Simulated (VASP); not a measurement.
Input of a VASP 6.6.1 run:

File INCAR:

```
SYSTEM = MgF2
ALGO = Normal ; EDIFF = 1E-7
EDIFFG = -0.005 ; ENCUT = 600
GGA = PS ; IBRION = 2
ISIF = 3 ; ISMEAR = 0
LASPH = .TRUE. ; LCHARG = .FALSE.
LREAL = .FALSE. ; LWAVE = .FALSE.
NELM = 80 ; NSW = 90
PREC = Accurate ; SIGMA = 0.02
```

File KPOINTS:

```
k-points
0
G
  6 6 8
  0 0 0
```

Contents of POSCAR:

```
MgF2
1.0
    4.6439750000      0.0000000000      0.0000000000
    0.0000000000      4.7349530000      0.0000000000
    0.0000000000      0.0000000000      3.0923300000
Mg F
2 4
Direct
    0.5000000000      0.5000000000      0.5000000000
    0.0000000000      0.0000000000      0.0000000000
    0.7858320000      0.1798160000      0.5000000000
    0.2141680000      0.8201840000      0.5000000000
    0.2858320000      0.3201840000      0.0000000000
    0.7141680000      0.6798160000      0.0000000000
```

Potentials or basis: VASP PAW PBE potentials, release 64 (Mg, F).

Command:

```sh
$ cat potpaw_PBE.64/Mg/POTCAR potpaw_PBE.64/F/POTCAR > POTCAR
$ mpirun -np 1 vasp_std > vasp.out
```

(1) Predict the relaxed cell.

(2) Estimate the space group after relaxing (to 0.05 Å).

(3) Predict the relaxed volume.

## Answers

(1) a = 4.619 Å, b = 4.627 Å, c = 3.052 Å, α = 90.00°, β = 90.00°, γ = 90.00°.

(2) P4_2/mnm (No. 136).

(3) 10.87 Å³/atom.

Caveat: the PAW data sets were made with another functional, which shifts forces and pressure a little.

The PBEsol cell relaxation behind this (6 atoms in its input) took 16 min (wall time) on one MPI rank of Intel Xeon Platinum 8259CL (Skylake/Cascade Lake). The host was shared, so the time is rough.
